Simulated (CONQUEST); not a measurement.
Something may be wrong with this CONQUEST 1.3 calculation of YSi2.

Conquest_input

```
IO.Title YSi2
IO.Coordinates coords.dat
IO.FractionalAtomicCoords T
IO.Iprint 2
IO.Iprint_init 1
General.NumberOfSpecies 2
General.PseudopotentialType hamann
General.FunctionalType 7
General.DifferentFunctional T
AtomMove.TypeOfRun static
AtomMove.FullStress T
Grid.GridCutoff 100
DM.SolutionMethod diagon
Diag.MPMesh T
Diag.GammaCentred T
Diag.MPMeshX 3
Diag.MPMeshY 3
Diag.MPMeshZ 2
Diag.kT 0.00099223
minE.SCTolerance 1e-6
SC.MaxIters 75
IO.AtomChargeOutput T
%block ChemicalSpeciesLabel
1 88.910 Y
2 28.090 Si
%endblock
```

Contents of coords.dat:

```
    7.2754455798     0.0000000000     0.0000000000
    0.0000000000     7.8234661560     0.0000000000
    0.0000000000     0.0000000000    12.6014413917
6
  0.4939495000   0.9973090000   0.5002825000 1 T T T
  0.9939495000   0.9973090000   0.0002825000 1 T T T
  0.0075015000   0.5481000000   0.3296065000 2 T T T
  0.5075015000   0.5481000000   0.8296065000 2 T T T
  0.0138855000   0.4876210000   0.6757485000 2 T T T
  0.5138855000   0.4876210000   0.1757485000 2 T T T
```

Potentials or basis: PseudoDojo NC PBE, SZP, grid cutoff 100 Ha.

Command:

```bash
$ Conquest
```

Output:

```text
Simulation cell dimensions:     7.2754 a0 x     7.8235 a0 x    12.6014 a0

      Atomic coordinates (a0)
         Atom         X         Y         Z  Species
            1    3.5937    7.8024    6.3043        1
            2    7.2314    7.8024    0.0036        1
            3    0.0546    4.2880    4.1535        2
            4    3.6923    4.2880   10.4542        2
            5    0.1010    3.8149    8.5154        2
            6    3.7387    3.8149    2.2147        2

         Monkhorst-Pack mesh:   3 x   3 x   2 gamma-centred
        This calculation includes non-local pseudopotentials,
         with a maximum core radius of      8.94382930

    Job title: YSi2
    Job to be run: static calculation

    Ground state search:
      Support functions represented with PAO basis
      1:1 PAO to SF mapping
      Non-spin-polarised electrons
      Solving for the K matrix using diagonalisation
      Using Fermi-Dirac smearing
[... 77 lines left out ...]
      | Number of electrons      =        38.000052
[... 1 line left out ...]
      |  screened ion-ion energy =       -68.802189888574063 Ha
      |  Ha correction           =         0.579283814799134 Ha
      |  XC correction           =        -1.318404046909027 Ha
      | GS Energy as E-(1/2)TS   =       -98.351806654388554 Ha
      | Free Energy as E-TS      =       -98.352060674647603 Ha
      |* Harris-Foulkes energy   =       -98.351552634129519 Ha
      |* DFT total energy        =       -98.351552632816691 Ha
      |  estimated accuracy      =        -0.000000001312827 Ha

    force: Forces on atoms (Ha/a0)
    force:  Atom   X              Y              Z
    force:     1   0.0057113258   0.0194879959   0.0013949021
    force:     2   0.0057113258   0.0194879959   0.0013949021
    force:     3   0.0049363828  -0.0064947657   0.0259011626
    force:     4   0.0049363828  -0.0064947657   0.0259011626
    force:     5  -0.0109567953  -0.0132576273  -0.0272531421
    force:     6  -0.0109567953  -0.0132576273  -0.0272531421

    force: Maximum force :        0.02725314(Ha/a0) on atom         6 in z direction
    force: Force Residual:        0.02702047 Ha/a0
    force: Total stress:        -26.10842694    -0.38572004    -1.44108286 GPa
                            -0.38572004     0.30168805    -0.68770939
                            -1.44108286    -0.68770939   -14.26540534
    force: Average pressure:     13.35738141 GPa

    force: Finished force
    get_E_and_F: Change in energy during last step of electronic optimisation: -0.39433E-06

    BIBLIOGRAPHY: Please consider citing the following references in the conquest.bib file

    CONQUEST:         Bowler2002pt, Miyazaki2004, Nakata2020
    Basis:            Bowler2019
    DM:               Bowler:2006xr
    Pseudopotentials: Hamann2013, Bowler2019

    Warnings written to file Conquest_warnings; please check
```

Diagnose the run.

Self-consistency was reached. The input holds a flaw that was put in on purpose: unknown functional number (General.FunctionalType = 7; General.DifferentFunctional = T). The program doesn't stop on it, so the numbers can't be trusted though the run ends normally.

Timing: the WC single point behind this took 34 s of wall time on one thread of Intel Xeon Platinum 8488C (Sapphire Rapids). The host was shared, so the time is rough.
